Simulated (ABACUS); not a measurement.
Runs of ABACUS 3.10.1 on GaAgS2. The structure is monoclinic, space group Cc (No. 9). The conventional cell has a = 8.133 Å, b = 8.134 Å, c = 6.595 Å, α = 90.00°, β = 127.99°, γ = 90.00°. Around Ag (site symmetry 1) lie 4 S at 2.55 to 2.56 Å. Ga (site symmetry 1) has 4 S at 2.29 Å as nearest neighbours. S (site symmetry 1) is surrounded by 2 Ga at 2.29 Å and 2 Ag at 2.55 to 2.56 Å. Around S (site symmetry 1) lie 2 Ga at 2.29 Å and 2 Ag at 2.55 Å. The cell comes from a database or a generator and needn't be the stable form of this composition.

```tsv
task	potentials or basis	cutoff (eV)	SCF threshold on the density	eigensolver	gap on the mesh (eV)	pressure (GPa)	V0 of scaled cells (Å³/atom)	B0 (GPa)	largest force (eV/Å)
equation of state	PseudoDojo NC SR 0.4.1 PBE standard, DZP LCAO (the cutoffs set its grid)	1361	1e-07	genelpa	-	-	22.60	(c)	-
equation of state	PseudoDojo NC SR 0.4.1 PBE standard, plane waves	1116	1e-08	dav	-	-	(a)	63	-
equation of state	PseudoDojo NC SR 0.4.1 PBE standard, TZDP LCAO (the cutoffs set its grid)	1361	1e-07	genelpa	-	-	22.31	63	-
single point	PseudoDojo NC SR 0.4.1 PBE standard, DZP LCAO (the cutoffs set its grid)	1361	1e-07	genelpa	1.22	3.5	-	-	(b)
single point	PseudoDojo NC SR 0.4.1 PBE standard, TZDP LCAO (the cutoffs set its grid)	1361	1e-07	genelpa	1.14	2.6	-	-	0.24
```

Alike in all rows: level PBE; no spin polarisation; cell as given; k mesh 5 × 5 × 5; smearing fermi-dirac 0.05 eV.

Q: Estimate the missing entries.

A: (a) 22.18; (b) 0.39; (c) 61.

Caveats: the atomic orbitals were generated for these runs and aren't a published set (some runs); the basis of atomic orbitals isn't converged, which shifts pressures, moduli and gaps (some runs); the cell was scaled at fixed shape and fractional positions, which overstates the stiffness of a crystal with free parameters, most of all of layers and chains (some runs).

A k mesh can miss the band edges, and the runs leave out spin-orbit coupling on Ag, Ga.

Wall times with 8 atoms in the input: PBE single point (2 runs), 23 to 44 s each; PBE equation of state (3 runs), 2.6 to 11 min each. They ran on 4 MPI ranks of AMD EPYC 9R45 (Zen 5) or Intel Xeon Platinum 8488C (Sapphire Rapids). Launch command: `OMP_NUM_THREADS=1 mpirun -np 4 abacus > log`. This isn't a like-for-like benchmark. The hosts were shared with other jobs, which can slow a run.
